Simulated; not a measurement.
## NbRu3 under changes of volume

One of the cells (15.028 Å³/atom); the others are scaled copies at fixed shape and fractional positions:

```
Ru Nb
1.0
     2.77506    0.00000    0.00000
    -1.38753    2.40327    0.00000
     0.00000    0.00000    9.01327
Ru Nb
3 1
Cartesian
  0.0000 1.6022 2.1190
  0.0000 1.6022 6.8943
  0.0000 0.0000 0.0000
  0.0000 0.0000 4.5066
```

The cell comes from a database or a generator and needn't be the stable form of this composition.

- Program: an electronic-structure code
- Functional: r2SCAN
- Potentials or basis: all-electron LAPW, scalar-relativistic
- Cutoff: 260 eV (chosen from the basis error)
- Basis error allowed: 0.002 eV/atom
- k mesh: 11 × 11 × 3
- Occupations: fermi-dirac, width 0.05 eV
- Spin: no spin polarisation

```csv
volume (Å³/atom),energy over the lowest point (meV/atom),pressure (GPa),largest force (eV/Å)
14.126,11.13,9.3,0.066
14.427,0.00,2.8,0.155
14.727,0.39,-3.0,0.232
15.028,11.05,-8.1,0.302
15.328,30.86,-12.7,0.363
15.629,58.80,-16.8,0.416
15.930,?,?,?
```

Task: What does the run at 15.930 Å³/atom give?

Result: Energy over the lowest point 93.99 meV/atom; pressure -20.4 GPa; largest force 0.464 eV/Å.

Worked out: A Birch-Murnaghan fit of order 3 (a polynomial in V^(-2/3)) to the other rows has its minimum at 14.56 Å³/atom with B0 = V·E''(V) = 282 GPa and B' = 4.7 at fixed shape and positions, which overstates the stiffness. It gives 94.04 meV/atom at 15.930 Å³/atom, against the run's 93.99, and -dE/dV = -20.5 GPa, against -20.4.

Energies are extrapolated to zero smearing.

Run times: 7 timed runs behind this (r2SCAN single point; inputs of 4 atoms) took 46 to 49 s of wall time each (median 49 s), on 2 threads of Arm Neoverse V1. Launch command: `dft run input.yaml --threads 2 --pin off --max-ram 8192MiB --backend cpu --events-out ev --progress --plain --runs-dir out`. The hosts were shared with other jobs. The program was a development build.
